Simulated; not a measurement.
## BN with oxygen replacing N: what each run costs

BN with oxygen replacing N, cell charge +1. Cell: 54 atoms, space group F-43m, a = 7.669 Å, b = 7.669 Å, c = 7.669 Å, α = 60.00°, β = 60.00°, γ = 60.00°.

All runs are DFT with the program on 1 thread of Arm Neoverse V1 (aarch64; 8 cores open to the job, memory cap 3.0 GiB, no GPU), a shared host.

Question: Rank the runs by wall time, shortest first.
A. relaxation of the ions, PBE, 420 eV, 3×3×3 k-points, smearing 0.01 eV
B. single point at relaxed positions, r2SCAN, 500 eV, 3×3×3 k-points, smearing 0.01 eV
C. single point, PBE, 420 eV, 3×3×3 k-points, smearing 0.01 eV

Answer: C (45 s, 0.68 GiB), B (80 s, 1.4 GiB), A (2 min, 0.75 GiB).
